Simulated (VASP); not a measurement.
Input of a VASP 6.6.1 run:

Contents of INCAR:

```
ALGO = Fast ; DIPOL = 0.5 0.5 0.501
EDIFF = 1E-7 ; ENCUT = 520
GGA = PE ; IDIPOL = 3
ISIF = 2 ; ISMEAR = 0
IVDW = 12 ; LASPH = True
LCHARG = False ; LDIPOL = True
LREAL = False ; LWAVE = False
NBANDS = 19 ; NELM = 100
PREC = Accurate ; SIGMA = 0.02
```

The input KPOINTS:

```
k-points
0
Gamma
  12 12 1
```

POSCAR

```
ZrSeS
1.0
    3.7990000000      0.0000000000      0.0000000000
   -1.8995000000      3.2900305090      0.0000000000
    0.0000000000      0.0000000000     32.1059203478
Se Zr S
1 1 1
Direct
    0.3333333333      0.6666666667      0.4524754490
    0.6666666667      0.3333333333      0.5038167049
    0.0000000000      0.0000000000      0.5474423575
```

Potentials or basis: VASP PAW PBE potentials, release 64 (Se, Zr_sv, S).

Launch:

```sh
$ cat potpaw_PBE.64/Se/POTCAR potpaw_PBE.64/Zr_sv/POTCAR potpaw_PBE.64/S/POTCAR > POTCAR
$ mpirun -np 1 vasp_std > vasp.out
```

Predict the dispersion energy per atom.

-0.245 eV.

Predict the band gap on the k mesh.

0.81 eV, indirect (least direct gap 1.28 eV).

Predict the largest force.

0.450 eV/Å.

Forces on the atoms (eV/Å):
```
Se   0.000  0.000  0.407
Zr   0.000  0.000  0.044
S    0.000  0.000 -0.450
```

PBE gaps usually lie below the measured ones, often by a third to a half.

Run time: the PBE+D3(BJ) single point behind this (3 atoms in its input) took 3.6 min on one MPI rank of AMD EPYC 9R14 (Zen 4). The host was shared, so the time is rough.
